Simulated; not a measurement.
The system is TiSi2.

```
Ti Si
1.0
    -1.47287    1.71213    4.21208
     1.47287   -1.71213    4.21208
     1.47287    1.71213   -4.21208
Ti Si
1 2
Direct
  0.00000 0.00000 0.00000
  0.67008 0.67008 0.00000
  0.32992 0.32992 0.00000
```

The cell comes from a database or a generator and needn't be the stable form of this composition.

Base run:

| Item | Value |
| --- | --- |
| Program | unnamed code |
| Functional | PBEsol |
| Potentials or basis | all-electron LAPW, scalar-relativistic |
| Cutoff | 202 eV (chosen from the basis error) |
| Basis error allowed | 0.002 eV/atom |
| k mesh | 12 × 12 × 12 |
| Occupations | fermi-dirac, width 0.05 eV |
| Spin | no spin polarisation |

Its results: pressure -3.6 GPa; largest force 0.067 eV/Å.

Task: The run is repeated on the same cell with these changes: functional from PBEsol to r2SCAN. What comes out?

Result: Pressure -2.4 GPa; largest force 0.044 eV/Å.

Wall-clock times with 3 atoms in the input: PBEsol band structure, 23 s; r2SCAN band structure, 25 s. They ran on 2 threads of Arm Neoverse V2. This isn't a like-for-like benchmark. The hosts were shared, and the program was a development build.
